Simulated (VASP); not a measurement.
# GaP (P6_3mc) in VASP: a series of runs

One crystal, GaP, is run at these levels: PBE, BLYP+D3, BLYP+D3(BJ), BLYP+D4; tasks: single point, relaxation of cell and atoms.

All numbers are computed with VASP 6.6.1; they aren't measurements. Logs are shortened: lines on timing, memory, paths and dates and some standing lists are left out, and cuts for length are marked.

### Step 1. Starting point

The structure is hexagonal, space group P6_3mc (No. 186). Conventional cell: a = 3.842 Å, b = 3.842 Å, c = 6.333 Å, α = 90.00°, β = 90.00°, γ = 120.00°. Ga (site symmetry 3m) is surrounded by 4 P at 2.36 to 2.37 Å. P (site symmetry 3m) has 4 Ga at 2.36 to 2.37 Å as nearest neighbours.

Measurements of this composition are mostly on another form, of space group No. 216.

### Step 2. Single point, PBE

INCAR

```
SYSTEM = GaP
PREC = Accurate ; ENCUT = 520
EDIFF = 1E-6 ; ISMEAR = 0
SIGMA = 0.028000000000000004 ; LREAL = .FALSE.
LASPH = .TRUE. ; NELM = 100
ALGO = Fast ; ISIF = 2
LWAVE = .FALSE. ; LCHARG = .FALSE.
GGA = PE ; NBANDS = 26
```

KPOINTS

```
Automatic mesh
0
G
  8 8 4
  0 0 0
```

POSCAR

```
GaP
1.0
    3.8417188846      0.0000000000      0.0000000000
   -1.9208594423      3.3270261483      0.0000000000
    0.0000000000      0.0000000000      6.3329327300
Ga P
2 2
Direct
    0.3333333333      0.6666666667      0.0000544900
    0.6666666667      0.3333333333      0.5000544900
    0.3333333333      0.6666666667      0.3739455100
    0.6666666667      0.3333333333      0.8739455100
```

Potentials or basis: VASP PAW PBE potentials, release 64 (Ga_d, P).

Started as:

```
$ cat potpaw_PBE.64/Ga_d/POTCAR potpaw_PBE.64/P/POTCAR > POTCAR
$ mpirun -np 1 vasp_std > vasp.out
```

OUTCAR:

```text
SYSTEM = GaP
   PREC = Accurate
   ENCUT = 520
   EDIFF = 1E-6
   ISMEAR = 0
   LREAL = .FALSE.
   LASPH = .TRUE.
   NELM = 100
   ISIF = 2
   GGA = PE

 ion  position               nearest neighbor table
   1  0.333  0.667  0.000-   4 2.36   4 2.36   4 2.36   3 2.37
   2  0.667  0.333  0.500-   3 2.36   3 2.36   3 2.36   4 2.37
   3  0.333  0.667  0.374-   2 2.36   2 2.36   2 2.36   1 2.37
   4  0.667  0.333  0.874-   1 2.36   1 2.36   1 2.36   2 2.37

  LATTYP: Found a hexagonal cell.
 ALAT       =     3.8417188846
 C/A-ratio  =     1.6484633364

  Lattice vectors:

 A1 = (   3.8417188846,   0.0000000000,   0.0000000000)
 A2 = (  -1.9208594423,   3.3270261483,   0.0000000000)
 A3 = (   0.0000000000,   0.0000000000,   6.3329327300)

Analysis of symmetry for initial positions (statically):
=====================================================================
 Subroutine PRICEL returns:
 Original cell was already a primitive cell.

 Routine SETGRP: Setting up the symmetry group for a
 hexagonal supercell.

 Subroutine GETGRP returns: Found 12 space group operations
 (whereof  6 operations were pure point group operations)
 out of a pool of 24 trial point group operations.

The static configuration has the point symmetry C_3v.
 The point group associated with its full space group is C_6v.

Analysis of symmetry for dynamics (positions and initial velocities):
=====================================================================
 Subroutine PRICEL returns:
 Original cell was already a primitive cell.

 Routine SETGRP: Setting up the symmetry group for a
 hexagonal supercell.

 Subroutine GETGRP returns: Found 12 space group operations
 (whereof  6 operations were pure point group operations)
 out of a pool of 24 trial point group operations.

The dynamic configuration has the point symmetry C_3v.
 The point group associated with its full space group is C_6v.

 Subroutine INISYM returns: Found 12 space group operations
 (whereof  6 operations are pure point group operations),
 and found     1 'primitive' translations

----------------------------------------------------------------------------------------

                                     Primitive cell

  volume of cell :      80.9444

  direct lattice vectors                    reciprocal lattice vectors
     3.841718885  0.000000000  0.000000000     0.260300150  0.150284361  0.000000000
    -1.920859442  3.327026148  0.000000000     0.000000000  0.300568723  0.000000000
     0.000000000  0.000000000  6.332932730     0.000000000  0.000000000  0.157904725

  length of vectors
     3.841718885  3.841718885  6.332932730     0.300568723  0.300568723  0.157904725

  position of ions in fractional coordinates (direct lattice)
     0.333333333  0.666666667  0.000054490
     0.666666667  0.333333333  0.500054490
     0.333333333  0.666666667  0.373945510
     0.666666667  0.333333333  0.873945510

  ion indices of the primitive-cell ions
   primitive index   ion index
                 1           1
                 2           2
                 3           3
                 4           4

----------------------------------------------------------------------------------------

 KPOINTS: Automatic mesh

Automatic generation of k-mesh.
 Grid dimensions read from file:
 generate k-points for:    8    8    4

 Generating k-lattice:

  Cartesian coordinates                     Fractional coordinates (reciprocal lattice)
     0.032537519  0.018785545  0.000000000     0.125000000 -0.000000000  0.000000000
     0.000000000  0.037571090  0.000000000     0.000000000  0.125000000  0.000000000
     0.000000000  0.000000000  0.039476181     0.000000000  0.000000000  0.250000000

  Length of vectors
     0.037571090  0.037571090  0.039476181

  Shift w.r.t. Gamma in fractional coordinates (k-lattice)
     0.000000000  0.000000000  0.000000000

 Subroutine IBZKPT returns following result:
 ===========================================

 Found     30 irreducible k-points:

 Following reciprocal coordinates:
            Coordinates               Weight
  0.000000  0.000000  0.000000      1.000000
  0.125000  0.000000  0.000000      6.000000
  0.250000  0.000000  0.000000      6.000000
  0.375000  0.000000  0.000000      6.000000
  0.500000  0.000000  0.000000      3.000000
  0.125000  0.125000  0.000000      6.000000
[... 16 lines left out ...]
  0.250000  0.000000  0.500000      6.000000
  0.375000  0.000000  0.500000      6.000000
 [... further k-points ...]
   k-points           NKPTS =     30   k-points in BZ     NKDIM =     30   number of bands    NBANDS=     26
   number of dos      NEDOS =    301   number of ions     NIONS =      4
   total plane-waves  NPLWV =  43200
   dimension x,y,z NGX =    30 NGY =   30 NGZ =   48
   dimension x,y,z NGXF=    60 NGYF=   60 NGZF=   96
   ions per type =               2   2
   NGX,Y,Z   is equivalent  to a cutoff of  12.98, 12.98, 12.60 a.u.
   NGXF,Y,Z  is equivalent  to a cutoff of  25.96, 25.96, 25.20 a.u.
 SYSTEM =  GaP
   PREC   = accura    normal or accurate (medium, high low for compatibility)
   ISTART =      0    job   : 0-new  1-cont  2-samecut
   ICHARG =      2    charge: 1-file 2-atom 10-const
   ISPIN  =      1    spin polarized calculation?
   LNONCOLLINEAR =      F non collinear calculations
   LSORBIT =      F    spin-orbit coupling
   LASPH  =      T    aspherical Exc in radial PAW
   ENCUT  =  520.0 eV  38.22 Ry    6.18 a.u.   7.14  7.14 11.78*2*pi/ulx,y,z
   NELM   =    100;   NELMIN=  2; NELMDL= -5     # of ELM steps
   EDIFF  = 0.1E-05   stopping-criterion for ELM
   LREAL  =      F    real-space projection
   EDIFFG = 0.1E-04   stopping-criterion for IOM
   NSW    =      0    number of steps for IOM
   IBRION =     -1    ionic relax: 0-MD 1-quasi-New 2-CG
   NFREE  =      0    steps in history (QN), initial steepest desc. (CG)
   ISIF   =      2    stress and relaxation
   ISYM   =      2    0-nonsym 1-usesym 2-fastsym
   POTIM  = 0.5000    time-step for ionic-motion
   TEBEG  =    0.0;   TEEND  =   0.0 temperature during run
   PSTRESS=    0.0 pullay stress
   NELECT =      36.0000    total number of electrons
   NUPDOWN=      -1.0000    fix difference up-down
   EMIN   =  10.00;   EMAX   =-10.00  energy-range for DOS
   EFERMI =   0.00;   METHOD = LEGACY
   ISMEAR =     0;   SIGMA  =   0.03  broadening in eV -4-tet -1-fermi 0-gaus
   EFERMI_NEDOS =   21; number of points for ismear=-14 and -15
   IALGO  =     68    algorithm
   IMIX   =      4    mixing-type and parameters
     AMIX     =   0.40;   BMIX     =  1.00
     AMIX_MAG =   1.60;   BMIX_MAG =  1.00
  volume/ion in A,a.u.               =      20.24       136.56
  Fermi-wavevector in a.u.,A,eV,Ry     =   1.249626  2.361451 21.246389  1.561566
  Thomas-Fermi vector in A             =   2.383658
   LORBIT       =      0    0 simple, 1 ext, 2 COOP (PROOUT), +10 PAW based schemes
   GGA     = PE    functional components
   LHFCALC =     F    Hartree Fock is set to
   AEXX    =    0.0000 exact exchange contribution
   IVDW    =     0    specifies the selected vdW correction
   LEPSILON=     F    determine dielectric tensor
   LRPA    =     F    only Hartree local field effects (RPA)
 non-spin polarized calculation
 RMM-DIIS sequential band-by-band and
 Gauss-broadening in eV      SIGMA  =   0.03
  energy-cutoff  :      520.00
  volume of cell :       80.94
 maximum number of plane-waves:      2200
 NGX is ok and might be reduce to    30
   NGX = 15   NGY = 15   NGZ = 23

 number of electron      35.9999989 magnetization

 Free energy of the ion-electron system (eV)
  ---------------------------------------------------
  ext. energy  EPLUGINS =         0.00000000
  ---------------------------------------------------
  free energy    TOTEN  =       -18.19751773 eV

  energy without entropy =      -18.19751773  energy(sigma->0) =      -18.19751773

 E-fermi :   4.9429     XC(G=0):  -9.8290

 val. band max:        4.7532302896   @ k =   0.0000   0.0000   0.0000
 cond. band min:       6.1197476168   @ k =   0.0000   0.0000   0.0000
 fundamental gap:      1.3665173271
 Fermi energy:         4.9428943752

 k-point     1 :       0.0000    0.0000    0.0000
  band No.  band energies     occupation
      1      -9.9835      2.00000
      2      -9.9013      2.00000
      3      -9.8966      2.00000
      4      -9.8966      2.00000
      5      -9.8823      2.00000
      6      -9.8823      2.00000
[... 18 lines left out ...]
     25      10.2731      0.00000
     26      12.6875      0.00000

 k-point     2 :       0.1250    0.0000    0.0000
  band No.  band energies     occupation
      1      -9.9880      2.00000
      2      -9.9118      2.00000
      3      -9.8963      2.00000
      4      -9.8919      2.00000
      5      -9.8766      2.00000
      6      -9.8761      2.00000
[... 18 lines left out ...]
     25      10.8865      0.00000
     26      11.6415      0.00000

 k-point     3 :       0.2500    0.0000    0.0000
  band No.  band energies     occupation
      1      -9.9996      2.00000
      2      -9.9442      2.00000
      3      -9.8866      2.00000
      4      -9.8822      2.00000
      5      -9.8620      2.00000
      6      -9.8618      2.00000
[... 18 lines left out ...]
     25      11.9900      0.00000
     26      12.4153      0.00000

 k-point     4 :       0.3750    0.0000    0.0000
  band No.  band energies     occupation
      1     -10.0113      2.00000
      2      -9.9741      2.00000
      3      -9.8782      2.00000
      4      -9.8757      2.00000
      5      -9.8491      2.00000
      6      -9.8469      2.00000
[... 18 lines left out ...]
     25      12.5887      0.00000
     26      13.8775      0.00000
[... 496 lines left out ...]
      1      -9.9525      2.00000
      2      -9.9525      2.00000
      3      -9.8852      2.00000
      4      -9.8852      2.00000
      5      -9.8847      2.00000
      6      -9.8847      2.00000
[... 18 lines left out ...]
     25      10.8444      0.00000
     26      10.8446      0.00000

 k-point    23 :       0.2500    0.0000    0.5000
  band No.  band energies     occupation
      1      -9.9723      2.00000
      2      -9.9723      2.00000
      3      -9.8746      2.00000
      4      -9.8746      2.00000
      5      -9.8719      2.00000
      6      -9.8719      2.00000
[... 18 lines left out ...]
     25      11.3216      0.00000
     26      11.3217      0.00000

 k-point    24 :       0.3750    0.0000    0.5000
  band No.  band energies     occupation
      1      -9.9914      2.00000
      2      -9.9914      2.00000
      3      -9.8676      2.00000
      4      -9.8676      2.00000
      5      -9.8611      2.00000
      6      -9.8611      2.00000
[... 18 lines left out ...]
     25      12.9728      0.00000
     26      12.9907      0.00000

 [... further k-points ...]

------------------------ aborting loop because EDIFF is reached ----------------------------------------

  FORCE on cell =-STRESS in cart. coord.  units (eV):
  Direction    XX          YY          ZZ          XY          YZ          ZX
  --------------------------------------------------------------------------------------
  -------------------------------------------------------------------------------------
  Total        1.2654702      1.2654702      1.2509055      0.0000000      0.0000000      0.0000000
  in kB       25.0481606     25.0481606     24.7598720      0.0000000      0.0000000      0.0000000
  external PRESSURE =      24.9520644 kB  Pullay stress =       0.0000000 kB

 VOLUME and BASIS-vectors are now :
 -----------------------------------------------------------------------------
  energy-cutoff  :      520.00
  volume of cell :       80.94
      direct lattice vectors                 reciprocal lattice vectors
     3.841718885  0.000000000  0.000000000     0.260300150  0.150284361  0.000000000
    -1.920859442  3.327026148  0.000000000     0.000000000  0.300568723  0.000000000
     0.000000000  0.000000000  6.332932730     0.000000000  0.000000000  0.157904725

 POSITION                                       TOTAL-FORCE (eV/Angst)
 -----------------------------------------------------------------------------------
     -0.00000      2.21802      0.00035        -0.000000      0.000000      0.002274
      1.92086      1.10901      3.16681        -0.000000      0.000000      0.002274
     -0.00000      2.21802      2.36817         0.000000      0.000000     -0.002274
      1.92086      1.10901      5.53464        -0.000000     -0.000000     -0.002274
 -----------------------------------------------------------------------------------
    total drift:                               -0.000000     -0.000000     -0.000317

  FREE ENERGIE OF THE ION-ELECTRON SYSTEM (eV)
  ---------------------------------------------------
  free  energy   TOTEN  =       -18.1975177252 eV

  energy  without entropy=      -18.1975177252  energy(sigma->0) =      -18.19751773
```

It took 39 s on 1 thread of Intel Xeon 6975P-C (Granite Rapids), shared host; peak memory 0.22 GiB.

Results:

| Item | Value |
| --- | --- |
| Free energy | -18.1975 eV |
| Pressure | 2.5 GPa |
| Band gap on the k mesh | 1.37 eV, direct |

Forces in eV/Å, atoms in the order of the input:
```
Ga   0.000  0.000  0.002
Ga   0.000  0.000  0.002
P    0.000  0.000 -0.002
P    0.000  0.000 -0.002
```

Levels at points of the mesh, in eV from the valence-band top:
```
           k point  band 14  band 15  band 16  band 17  band 18  band 19  band 20  band 21  band 22  band 23
(0.00, 0.00, 0.00)    -1.24    -1.24    -0.18     0.00     0.00     1.37     1.84     3.65     3.65     4.03
(0.50, 0.00, 0.00)    -5.67    -4.20    -2.75    -2.47    -1.21     1.53     2.87     3.80     4.63     5.86
(0.00, 0.00, 0.50)    -4.02    -0.70    -0.70    -0.70    -0.70     2.14     2.14     4.42     4.42     4.42
(0.50, 0.00, 0.50)    -6.71    -2.18    -2.18    -2.11    -2.11     1.69     1.69     3.04     3.04     6.94
```

A k mesh can miss the band edges.

### Step 3. Relaxation of cell and atoms, BLYP+D3

INCAR

```
SYSTEM = GaP
PREC     = Accurate       ! precision mode
ENCUT    = 600            ! plane-wave cutoff, eV
EDIFF    = 1E-6           ! SCF threshold, eV
ISMEAR   = -1             ! smearing method
SIGMA    = 0.05           ! smearing width, eV
LREAL    = .False.        ! projectors in reciprocal space
LASPH    = .True.         ! aspherical terms in the spheres
NELM     = 60             ! most SCF steps
ALGO     = Normal         ! electronic algorithm
ISIF     = 3              ! what is computed and relaxed
LWAVE    = .False.        ! write WAVECAR
LCHARG   = .False.        ! write CHGCAR
GGA      = B5             ! functional
ALDAX    = 1.0          
AGGAX    = 1.0          
AGGAC    = 1.0          
ALDAC    = 0.0          
IVDW     = 11             ! dispersion correction
VDW_S6   = 1.0          
VDW_S8   = 1.682        
VDW_SR   = 1.094        
VDW_SR8  = 1.0          
IBRION   = 2              ! ionic algorithm
NSW      = 40             ! ionic steps
EDIFFG   = -0.01          ! ionic threshold
```

KPOINTS

```
regular mesh
0
Gamma
  8 8 4
  0 0 0
```

POSCAR is that of step 2.

Potentials or basis: VASP PAW PBE potentials, release 64 (Ga_d, P).

Started as:

```
$ cat potpaw_PBE.64/Ga_d/POTCAR potpaw_PBE.64/P/POTCAR > POTCAR
$ mpirun -np 1 vasp_std > vasp.out
```

It took 2.8 min on 1 thread of Intel Xeon 6975P-C (Granite Rapids), shared host; peak memory 0.27 GiB.

The run converged. Its results:

* Free energy: -17.0351 eV
* Relaxed volume: 21.13 Å³/atom
* Relaxed cell: a = 3.891 Å, b = 3.891 Å, c = 6.445 Å, α = 90.00°, β = 90.00°, γ = 120.00°
* Space group after relaxing (to 0.05 Å): P6_3mc (No. 186)
* Energy gained by relaxing: 10.0 meV/atom
* Ionic steps: 6
* Pressure after relaxing: 0.1 GPa
* Band gap on the k mesh: 1.33 eV, direct
* Dispersion energy per atom: -0.372 eV

Step by step:
```csv
step,energy change (eV),largest force (eV/Å),pressure (GPa),volume (Å³)
1,0.0000,0.0577,3.56,80.94
2,-0.0321,0.0044,-1.44,86.33
3,-0.0398,0.0220,-0.04,84.61
4,-0.0398,0.0231,0.09,84.54
5,-0.0399,0.0102,0.05,84.53
6,-0.0399,0.0005,0.05,84.52
```

Final structure:
```xyz
4
Lattice="3.8912 0.0000 0.0000 -1.9456 3.3699 0.0000 0.0000 0.0000 6.4453" Properties=species:S:1:pos:R:3 pbc="T T T"
Ga    0.0000    2.2466    0.0040
Ga    1.9456    1.1233    3.2267
P     0.0000    2.2466    2.4065
P     1.9456    1.1233    5.6292
```

Levels at points of the mesh, in eV from the valence-band top:
```
           k point  band 14  band 15  band 16  band 17  band 18  band 19  band 20  band 21  band 22
(0.00, 0.00, 0.00)    -1.14    -1.14    -0.22     0.00     0.00     1.33     1.35     3.73     3.73
(0.50, 0.00, 0.00)    -5.55    -3.93    -2.55    -2.28    -1.13     1.70     2.73     3.88     4.71
(0.00, 0.00, 0.50)    -3.97    -0.64    -0.64    -0.64    -0.64     2.03     2.03     4.49     4.49
(0.50, 0.00, 0.50)    -6.49    -2.09    -2.09    -1.96    -1.96     1.69     1.69     3.23     3.23
```

Caveat: the PAW data sets were made with another functional, which shifts forces and pressure a little.

[end of part 1 of 2]
